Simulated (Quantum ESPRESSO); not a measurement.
# TiSe2 (P-3m1) in Quantum ESPRESSO: relaxation of cell and atoms with RPBE+D4

Aim: the relaxation of cell and atoms of TiSe2 with RPBE+D4.

The COD entry that gives the cell may itself be a prediction, so a difference from it is no test against experiment.

Program: Quantum ESPRESSO 7.5. These are calculated values, not measurements. Logs are shortened: lines on timing, memory, paths and dates and some standing lists are left out, and cuts for length are marked.

### 1 The crystal as given

Symmetry: P-3m1, No. 164, trigonal system. Conventional cell: a = 3.536 Å, b = 3.536 Å, c = 6.004 Å, α = 90.00°, β = 90.00°, γ = 120.00°. Se (site symmetry 3m) has 3 Ti at 2.55 Å as nearest neighbours. Around Ti (site symmetry -3m) lie 6 Se at 2.55 Å.

### 2 Relaxation of cell and atoms, RPBE+D4

File run.py:

```python
import numpy as np
from ase.calculators.espresso import Espresso, EspressoProfile
from ase.io import read

atoms = read('TiSe2.cif')

input_data = {
    'control': {'calculation': 'scf', 'prefix': 'pwscf', 'outdir': './tmp', 'tprnfor': True, 'tstress': True, 'disk_io': 'low'},
    'system': {'ecutwfc': 86.0, 'nbnd': 31, 'input_dft': 'rpbe', 'occupations': 'smearing', 'smearing': 'fd', 'degauss': 0.00367493},
    'electrons': {'conv_thr': 6e-10, 'electron_maxstep': 120, 'mixing_beta': 0.5},
}
pseudopotentials = {'Se': 'Se.upf', 'Ti': 'Ti.upf'}
profile = EspressoProfile(command='pw.x', pseudo_dir='pseudo')
dft = Espresso(profile=profile, input_data=input_data, pseudopotentials=pseudopotentials, kpts=(8, 8, 4), koffset=(0, 0, 0))
from ase.calculators.mixing import SumCalculator
from dftd4.ase import DFTD4
d4 = DFTD4(method='rpbe')
atoms.calc = SumCalculator([dft, d4])

from ase.optimize import LBFGS
from ase.filters import FrechetCellFilter
done = LBFGS(FrechetCellFilter(atoms), trajectory='opt.traj').run(fmax=0.02, steps=30)
print('converged', done)
print('cell (A)', np.round(atoms.cell.cellpar(), 5))
print(f'energy {atoms.get_potential_energy():.8f} eV')
print('forces (eV/A)')
print(np.round(atoms.get_forces(), 6))
print('stress (eV/A^3, Voigt)')
print(np.round(atoms.get_stress(), 8))
print(f'Fermi level {dft.get_fermi_level():.4f} eV')
print(f'D4 part {d4.get_potential_energy(atoms):.8f} eV')
atoms.write('final.traj')
```

File TiSe2.cif:

```cif
data_TiSe2
_cell_length_a 3.53600000
_cell_length_b 3.53600000
_cell_length_c 6.00400000
_cell_angle_alpha 90.00000000
_cell_angle_beta 90.00000000
_cell_angle_gamma 120.00000000
_space_group_name_H-M_alt 'P1'
_space_group_name_Hall 'P 1'
_space_group_IT_number 1
loop_
_space_group_symop_operation_xyz
'x,y,z'
loop_
_atom_site_label
_atom_site_type_symbol
_atom_site_symmetry_multiplicity
_atom_site_Wyckoff_symbol
_atom_site_fract_x
_atom_site_fract_y
_atom_site_fract_z
_atom_site_occupancy
Se1 Se 1 a 0.6666666667 0.3333333333 0.7448000000 1
Se2 Se 1 a 0.3333333333 0.6666666667 0.2552000000 1
Ti1 Ti 1 a 0.0000000000 0.0000000000 0.0000000000 1
```

Potentials or basis: PseudoDojo 0.4.1 SR PBE standard.

Run with:

```bash
$ OMP_NUM_THREADS=1 python run.py
```

What it wrote:

```text
Step          Energy          fmax
LBFGS:    0    -8222.205999        0.252497
LBFGS:    1    -8222.208735        0.231672
LBFGS:    2    -8222.228269        0.109961
LBFGS:    3    -8222.228731        0.114315
LBFGS:    4    -8222.231148        0.140361
LBFGS:    5    -8222.232796        0.144533
LBFGS:    6    -8222.233966        0.114016
LBFGS:    7    -8222.234546        0.067572
LBFGS:    8    -8222.234871        0.024333
LBFGS:    9    -8222.234929        0.004141
converged True
cell (A) [  3.48387   3.48387   5.83416  90.       90.      120.     ]
energy -8222.23492917 eV
forces (eV/A)
[[-0.       0.       0.00375]
 [ 0.      -0.      -0.00375]
 [-0.       0.       0.     ]]
stress (eV/A^3, Voigt)
[-2.026e-04 -2.026e-04  7.620e-05 -0.000e+00  0.000e+00  0.000e+00]
Fermi level 11.1686 eV
D4 part -2.15727590 eV
```

espresso.pwi:

```text
&CONTROL
   calculation      = 'scf'
   tstress          = .true.
   tprnfor          = .true.
   outdir           = './tmp'
   prefix           = 'pwscf'
   disk_io          = 'low'
   pseudo_dir       = 'pseudo'
/
&SYSTEM
   nbnd             = 31
   ecutwfc          = 86.0
   occupations      = 'smearing'
   degauss          = 0.00367493
   smearing         = 'fd'
   input_dft        = 'rpbe'
   ntyp             = 2
   nat              = 3
   ibrav            = 0
/
&ELECTRONS
   electron_maxstep = 120
   conv_thr         = 6e-10
   mixing_beta      = 0.5
/
&IONS
/
&CELL
/
&FCP
/
&RISM
/
ATOMIC_SPECIES
Se 78.971 Se.upf
Ti 47.867 Ti.upf

K_POINTS automatic
8 8 4  0 0 0

CELL_PARAMETERS angstrom
3.48386931958402 -0.00000008186381 -0.00000000049880
-1.74193473068815 3.01711929329284 0.00000000049880
-0.00000000084772 0.00000000048943 5.83415775445360

ATOMIC_POSITIONS angstrom
Se 1.7419346350 1.0057063772 4.2775866577  
Se -0.0000000470 2.0114128348 1.5565710967  
Ti 0.0000000000 0.0000000000 -0.0000000000
```

espresso.pwo:

```text
This program is part of the open-source Quantum ESPRESSO suite
     for quantum simulation of materials; please cite
         "P. Giannozzi et al., J. Phys.:Condens. Matter 21 395502 (2009);
         "P. Giannozzi et al., J. Phys.:Condens. Matter 29 465901 (2017);
         "P. Giannozzi et al., J. Chem. Phys. 152 154105 (2020);
     in publications or presentations arising from this work. More details at

Warning: card &CELL ignored
Warning: card &FCP ignored
Warning: card &RISM ignored

     IMPORTANT: XC functional enforced from input :
     Exchange-correlation= RPBE
                           (   1   4  44   4   0   0   0)
     Any further DFT definition will be discarded
     Please, verify this is what you really want

     Message from routine setup:
     using ibrav=0 with symmetry is DISCOURAGED, use correct ibrav instead

     G-vector sticks info
     --------------------
     sticks:   dense  smooth     PW     G-vecs:    dense   smooth      PW
     Sum        1039    1039    301                44615    44615    6875

     Using Slab Decomposition

     bravais-lattice index     =            0
     lattice parameter (alat)  =       6.5836  a.u.
     unit-cell volume          =     413.8368 (a.u.)^3
     number of atoms/cell      =            3
     number of atomic types    =            2
     number of electrons       =        44.00
     number of Kohn-Sham states=           31
     kinetic-energy cutoff     =      86.0000  Ry
     charge density cutoff     =     344.0000  Ry
     scf convergence threshold =      6.0E-10
     mixing beta               =       0.5000
     number of iterations used =            8  plain     mixing
     Exchange-correlation= RPBE
                           (   1   4  44   4   0   0   0)

     celldm(1)=   6.583559  celldm(2)=   0.000000  celldm(3)=   0.000000
     celldm(4)=   0.000000  celldm(5)=   0.000000  celldm(6)=   0.000000

[... 169 lines left out ...]
          k = 0.0000 0.0000 0.0000 (  5613 PWs)   bands (ev):

   -46.3979 -36.4796 -36.4796 -36.4789 -36.4789 -36.4703 -36.4703 -36.4699
   -36.4699 -36.4673 -36.4668 -22.6236 -22.6085 -22.6085  -3.0469  -1.3964
     5.4745   8.9294   8.9294  11.5796  11.7100  11.7100  11.7691  11.7739
    11.7739  14.4312  14.4312  16.8802  17.4260  20.6795  20.6795

          k = 0.0000-0.0000 0.1493 (  5565 PWs)   bands (ev):

   -46.3979 -36.4798 -36.4798 -36.4787 -36.4787 -36.4703 -36.4703 -36.4699
   -36.4699 -36.4672 -36.4668 -22.6237 -22.6085 -22.6085  -2.8623  -1.7117
     6.1479   8.9718   8.9718   9.9842  11.5910  11.5910  11.7044  11.7044
    12.3532  14.6750  14.6750  17.1429  18.3649  20.7029  20.7029
[... 66 lines left out ...]
   -46.3906 -36.4798 -36.4789 -36.4785 -36.4780 -36.4706 -36.4703 -36.4695
   -36.4693 -36.4661 -36.4659 -22.6964 -22.6283 -22.6034  -1.5624  -1.2853
     6.2331   6.5291   8.5518   8.7340   9.7373  10.2741  11.1713  12.7311
    13.0128  14.1870  14.6015  16.9146  17.5300  18.9522  20.4441

          k =-0.0000-0.5774 0.0000 (  5582 PWs)   bands (ev):

   -46.3894 -36.4795 -36.4792 -36.4787 -36.4775 -36.4708 -36.4702 -36.4695
   -36.4689 -36.4661 -36.4657 -22.7114 -22.6317 -22.5998  -1.2959  -1.1868
     5.7876   7.3060   8.2005   8.3134   8.9403   9.7178  11.2378  12.6686
    13.0924  14.3931  14.9571  17.4977  18.2140  18.6934  20.1794

          k =-0.0000-0.5774 0.1493 (  5596 PWs)   bands (ev):

   -46.3894 -36.4798 -36.4790 -36.4785 -36.4777 -36.4707 -36.4703 -36.4694
   -36.4690 -36.4660 -36.4657 -22.7114 -22.6317 -22.5999  -1.3747  -1.0892
     5.7429   6.6907   8.2248   8.7449   9.2768  10.0444  11.1645  12.6674
    13.0813  14.5650  14.7641  16.5304  17.7712  19.4851  19.9680

          k =-0.0000-0.5774-0.2986 (  5568 PWs)   bands (ev):

   -46.3894 -36.4800 -36.4786 -36.4783 -36.4780 -36.4707 -36.4704 -36.4692
   -36.4692 -36.4659 -36.4657 -22.7114 -22.6316 -22.5999  -1.4177  -1.0270
     5.7325   6.2823   8.3486   8.6152  10.0675  10.3243  10.9369  12.6653
    13.0594  14.1963  15.2202  16.2159  17.4584  17.9040  20.4374
[... 136 lines left out ...]
   -46.3894 -36.4798 -36.4791 -36.4783 -36.4777 -36.4706 -36.4701 -36.4695
   -36.4691 -36.4660 -36.4658 -22.7030 -22.6400 -22.5999  -1.3123  -1.1732
     6.0899   6.8372   8.2981   8.5896   8.8648   9.2488  11.8481  12.5901
    12.9538  14.1450  15.0280  17.2035  18.8651  19.5197  19.8383

     the Fermi energy is    11.1686 ev

!    total energy              =    -604.16461683 Ry
     estimated scf accuracy    <          6.7E-11 Ry
     smearing contrib. (-TS)   =      -0.00050947 Ry
     internal energy E=F+TS    =    -604.16410736 Ry

     The total energy is F=E-TS. E is the sum of the following terms:
     one-electron contribution =    -302.12457467 Ry
     hartree contribution      =     163.12573507 Ry
     xc contribution           =    -114.69116885 Ry
     ewald contribution        =    -350.47409892 Ry

     convergence has been achieved in  10 iterations

     Forces acting on atoms (cartesian axes, Ry/au):

     atom    1 type  1   force =    -0.00000000    0.00000000   -0.00049431
     atom    2 type  1   force =     0.00000000   -0.00000000    0.00049431
     atom    3 type  2   force =    -0.00000000   -0.00000000    0.00000000

     Total force =     0.000699     Total SCF correction =     0.000001

     Computing stress (Cartesian axis) and pressure

          total   stress  (Ry/bohr**3)                   (kbar)     P=       60.51
   0.00040675   0.00000000   0.00000000           59.83        0.00        0.00
   0.00000000   0.00040675  -0.00000000            0.00       59.83       -0.00
   0.00000000  -0.00000000   0.00042052            0.00       -0.00       61.86

=------------------------------------------------------------------------------=
   JOB DONE.
=------------------------------------------------------------------------------=
```

Run time: 14 min. Hardware: 1 thread of Arm Neoverse V2, shared host; peak memory 0.17 GiB.

Results:

- Free energy: -8222.2356 eV
- Relaxed volume: 20.44 Å³/atom
- Relaxed cell: a = 3.484 Å, b = 3.484 Å, c = 5.834 Å, α = 90.00°, β = 90.00°, γ = 120.00°
- Space group after relaxing (to 0.05 Å): P-3m1 (No. 164)
- Energy gained by relaxing: 9.6 meV/atom
- Ionic steps: 10
- Pressure after relaxing: 0.0 GPa
- Largest force after relaxing: 0.004 eV/Å
- Band gap on the k mesh: none (metal or under the smearing width)
- Dispersion energy per atom: -0.719 eV

Forces on the atoms (eV/Å):
```
Se   0.000  0.000  0.004
Se   0.000  0.000 -0.004
Ti   0.000  0.000  0.000
```

Step by step:
```csv
step,energy change (eV),largest force (eV/Å),pressure (GPa),volume (Å³)
1,0.0000,0.1786,-1.45,65.01
2,-0.0027,0.1730,-1.36,64.83
3,-0.0223,0.0634,0.15,62.15
4,-0.0227,0.0583,0.03,62.24
5,-0.0251,0.0028,-0.48,62.41
6,-0.0268,0.0513,-0.70,62.21
7,-0.0280,0.0828,-0.60,61.78
8,-0.0285,0.0671,-0.33,61.47
9,-0.0289,0.0250,-0.05,61.30
10,-0.0289,0.0037,0.02,61.32
```

Final structure:
```
Se Ti
1.0
     3.48387    0.00000    0.00000
    -1.74193    3.01712    0.00000
     0.00000    0.00000    5.83416
Se Ti
2 1
Cartesian
  1.7419 1.0057 4.2776
  0.0000 2.0114 1.5566
  0.0000 0.0000 0.0000
```

Caveat: the potentials were made for another functional, which shifts forces and pressure.
